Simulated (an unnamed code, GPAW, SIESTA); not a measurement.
Equation of state of ZrPbO3 under PBEsol

```
Pb Zr O
1.0
     4.20893    0.00000    0.00000
     0.00000    4.20893    0.00000
     0.00000    0.00000    4.20893
Pb Zr O
1 1 3
Direct
  0.50000 0.50000 0.50000
  0.00000 0.00000 0.00000
  0.00000 0.50000 0.00000
  0.00000 0.00000 0.50000
  0.50000 0.00000 0.00000
```

The cell is a database's computed one, not the measured one.

The cell was scaled at fixed shape and fractions and run with SIESTA, files PseudoDojo sr-pbesol-0.4.1-standard, DZP (energy shift 0.003 Ry; two zetas on semicore shells); PBEsol, k mesh 6 × 6 × 6 on the cell of 5 atoms, fermi-dirac occupations of 0.05 eV, no spin polarisation, no spin-orbit coupling. Energies are those that the program minimises, any entropy of the smearing included.

| V (Å³/atom) | energy over the lowest row (meV/atom) |
| --- | --- |
| 14.0176 | 6.14 |
| 14.3159 | 0.00 |
| 14.6141 | 0.47 |
| 14.9123 | ? |
| 15.2106 | 18.76 |
| 15.5088 | 35.42 |
| 15.8071 | 56.32 |

**Question.** Fit the third-order Birch-Murnaghan form, give V0, B0 and B′, and predict the energy left open.

**Answer.** With y = (V0/V)^(2/3), E = E0 + (9 V0 B0/16) [(y - 1)³ B′ + (y - 1)² (6 - 4y)]. Least squares through the rows shown give V0 = 14.4401 Å³/atom, E0 = -0.58 meV, B0 = 165.4 GPa (1 eV/Å³ = 160.218 GPa) and B′ = 4.30, with a largest miss of 0.02 meV. At V = 14.9123 the form with these constants gives 6.95 meV; the run gave 6.88 meV an atom. Other set-ups at this level, from all their volumes (Å³/atom, GPa): GPAW, PAW data sets generated for this functional: V0 14.116, B0 168.5; the unnamed code, all-electron LAPW, scalar-relativistic: V0 14.202, B0 169.5.

Wall time with 5 atoms in the input: PBEsol equation of state in the unnamed code, 76 s on 4 threads of Arm Neoverse V1. Time covers all that its run computed. The hosts were shared with other jobs. The unnamed code was a development build.
